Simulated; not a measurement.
## How the vibrations of BeCo change with volume

Theory: DFT LDA, scalar-relativistic, plane waves, PAW. Plane waves to 420 eV; Γ-centred k mesh 16×16×16; Gaussian smearing of 0.20 eV. Collinear spin, site moments 0.0, 0.2 μB. Phonons by linear response, acoustic sum rule imposed.

Equilibrium structure at this level:
```
CELL_PARAMETERS angstrom
2.53773 0.00000 0.00000
0.00000 2.53773 0.00000
0.00000 0.00000 2.53773
ATOMIC_POSITIONS crystal
Be 0.00000 0.00000 0.00000
Co 0.50000 0.50000 0.50000
```

In a metal, frequencies depend on the k mesh and the smearing, soft modes most.

Cells at 0.98 and 1.02 times the equilibrium volume were relaxed in shape and atoms as far as symmetry leaves them free; γ = −d ln ν / d ln V, modes matched by rank.

(1) Give the optical frequencies at Γ (cm⁻¹) at the three volumes and the mode Grüneisen parameters.

(2) What pressures hold the two strained cells, and what bulk modulus follows?

Answers

(1)
```
0.98 V    V  1.02 V     γ  degeneracy
   568  552     536  1.47           3
```

(2) 4.82 GPa at 0.98 V and -4.35 GPa at 1.02 V, so B = −dP/d ln V ≈ 229 GPa.

Wall time of the runs, where recorded: LDA single point (2 runs, 2 atoms), 10 to 11 s each; LDA cell relaxation (2 atoms), 33 s; LDA phonon run (3 runs), 59 to 64 s each. They ran on one thread of Arm Neoverse V1. The times give a sense of scale, and aren't a controlled comparison. The hosts were shared, and the program was a development build.
